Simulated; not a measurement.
NaP₅: field gradients at two levels of theory

Cell: a Materials Project structure (computed, not necessarily an observed phase), taken as it stands.

Space group Pnma (No. 62); a = 10.9935, b = 6.5287, c = 7.0071 Å.

| site | Wyckoff | site symmetry | x | y | z |
| --- | --- | --- | --- | --- | --- |
| Na | 4c | .m. | 0.4258 | 0.2500 | 0.0930 |
| P5 | 8d | 1 | 0.0823 | 0.0127 | 0.0922 |
| P13 | 4c | .m. | 0.1409 | 0.2500 | 0.6331 |
| P17 | 4c | .m. | 0.3108 | 0.2500 | 0.4797 |
| P21 | 4c | .m. | 0.6858 | 0.2500 | 0.5651 |

One atom of each set is listed.

First run. Method: Kohn–Sham DFT, PBE, plane waves and PAW, scalar-relativistic, 420 eV cutoff, Γ-centred 3×5×5 k-points, Fermi–Dirac smearing 0.05 eV.

```
site  V_zz (10²¹ V/m²)     η
  Na             -0.67  0.17
  P5             -7.46  0.11
 P13            -10.50  0.92
 P17             -8.89  0.12
 P21             -9.50  0.11
```

Second run. The same atoms and settings, except that the functional is r2SCAN and the cutoff is 500 eV.

Question: Given the first result, estimate the second.

Answer: 

```json
{"site": "Na", "V_zz": "-0.77", "η": "0.20", "change of V_zz": "-0.10"}
{"site": "P5", "V_zz": "-7.77", "η": "0.12", "change of V_zz": "-0.31"}
{"site": "P13", "V_zz": "-10.93", "η": "0.92", "change of V_zz": "-0.43"}
{"site": "P17", "V_zz": "-9.28", "η": "0.13", "change of V_zz": "-0.39"}
{"site": "P21", "V_zz": "-9.93", "η": "0.10", "change of V_zz": "-0.43"}
```

The largest change of V_zz is on P13, from -10.50 to -10.93. In per cent, |V_zz| changes by +14 on Na, +4 to +5 on P (all sites that start above 0.5).

For the first run: The largest force is 0.4 eV/Å, so the atoms aren't at the calculated equilibrium and relaxing them would move these values.

Time and hardware: of two timed runs behind this (inputs of 24 atoms), the shorter needed 88 s of wall time and the longer 2.5 min, on one thread of Arm Neoverse V2. Launch command: `dft run input.yaml --threads 1 --pin off --max-ram 2560MiB --backend cpu --events-out ev --progress --plain --runs-dir out`. The hosts were shared, and the program was a development build.
